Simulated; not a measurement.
# Gd2Mo2C3 (C2/m): equation of state

One table from this session's results is given with a row withheld; the runs are named, their logs left out.

Program: an electronic-structure code. Level of theory: DFT PBE+U (U_eff = 6 eV on Gd 4f), scalar-relativistic, plane waves, PAW. These are calculated values, not measurements.

3 further runs of the same task are left out: 3 that didn't finish.

## The system as given

The structure is monoclinic, space group C2/m (No. 12). The conventional cell has a = 11.924 Å, b = 3.375 Å, c = 5.785 Å, α = 90.00°, β = 113.49°, γ = 90.00°. Around Gd (site symmetry m) lie 5 C at 2.48 to 2.58 Å. Mo (site symmetry m) has 4 C at 2.07 to 2.16 Å as nearest neighbours. C (site symmetry m) is surrounded by 3 Mo at 2.10 to 2.16 Å and 3 Gd at 2.48 to 2.58 Å. C (site symmetry 2/m) is surrounded by 2 Mo at 2.07 Å and 4 Gd at 2.58 Å.

Structure file:

```
CELL_PARAMETERS angstrom
5.96185 -1.68759 -0.02040
5.96185 1.68759 -0.02040
-2.28746 0.00000 5.31401
ATOMIC_POSITIONS crystal
Gd 0.39137 0.39137 0.17982
Gd 0.60863 0.60863 0.82018
Mo 0.15852 0.15852 0.32433
Mo 0.84148 0.84148 0.67567
C 0.24963 0.24963 0.72961
C 0.75037 0.75037 0.27039
C 0.00000 0.00000 0.00000
```

This cell comes from an earlier session at PBE+U (U_eff = 6 eV on Gd 4f): 15.253 Å³/atom at -0.02 GPa, on a 8×8×6 mesh.

Volume factors to run: 0.980, 1.020, 0.960, 1.040.

Set-up of the first run:

Contents of input.yaml:

```yaml
crystal:
  lattice:
    - [5.9218373861, -1.6762658826, -0.02026273]
    - [5.9218373861, 1.6762658826, -0.02026273]
    - [-2.2721103278, 0.0, 5.278342863]
  atoms:
    - { symbol: Gd, position: [0.3913676235, 0.3913676235, 0.1798239026], spin: 7.64 }
    - { symbol: Gd, position: [0.6086323765, 0.6086323765, 0.8201760974], spin: 7.64 }
    - { symbol: Mo, position: [0.1585233366, 0.1585233366, 0.3243334197] }
    - { symbol: Mo, position: [0.8414766634, 0.8414766634, 0.6756665803] }
    - { symbol: C, position: [0.2496322319, 0.2496322319, 0.7296116842] }
    - { symbol: C, position: [0.7503677681, 0.7503677681, 0.2703883158] }
    - { symbol: C, position: [0.0, 0.0, 0.0] }
basis:
  ecutwfc: 420
  ecutrho_ratio: 4
kpoints:
  mp_grid: { grid: [8, 8, 6] }
hamiltonian:
  xc: pbe
  hubbard:
    sites:
      - { species: Gd, l: f, u_eff: 6.0, starting_ns: start.occupation_matrices }
    ns_hold: { iters: 6 }
scf:
  occupations: { method: gaussian, width: 0.05 }
  lower_state_search: "off"
output:
  forces: true
  stress: true
  eigenvalues: true
  populations: true
magnetization:
  spin_polarized: true
relax:
  f_tol: 0.01
  max_steps: 40
  cell: { stress_tol: 0.1, fix: [volume] }
```

The open shells start from the occupation matrices of the run at the neighbouring geometry (file start.occupation_matrices).

Started as:

```bash
dft run input.yaml --threads 4 --pin off --max-ram 8192MiB --backend cpu --events-out ev --progress --plain --runs-dir out
```

Among the steps run: Scaling the volume by 0.980; Scaling the volume by 1.020; At 0.960 of the relaxed volume; Scaling the volume by 1.040.

One of the session's tables, all rows but one given; the rest of the session is left out.

It belongs to the step «Energy and pressure against volume». 

| volume (Å³/atom) | energy (meV/atom) | pressure (GPa) |
| --- | --- | --- |
| 14.643 | 12.09 | 6.61 |
| 14.948 | ? | ? |
| 15.253 | 0.00 | -0.02 |
| 15.558 | 2.75 | -2.81 |
| 15.863 | 10.54 | -5.32 |

**Question.** Estimate the row for volume (Å³/atom) = 14.948.

Worked estimate for «energy (meV/atom)». A straight line through the neighbours (14.643, 12.09) and (15.253, 0.00) gives 12.09 + (0.00 − 12.09) × (14.948 − 14.643) / (15.253 − 14.643) = 6.04; a parabola fitted to 3 rows on both sides gives 3.11.

**Answer.** energy (meV/atom): 2.89; pressure (GPa): 3.12. In «energy (meV/atom)» the line misses by +3.15 and the parabola by +0.22.

Limits of these values: Warnings in the runs' records: filled band counts differ across k points, stability check not made.

Time and hardware: 5 of the runs behind this (inputs of 7 atoms) took 2.6 to 4.1 min of wall time each (median 3.9 min), on 4 threads of Arm Neoverse V1. The hosts were shared with other jobs. The program was a development build.
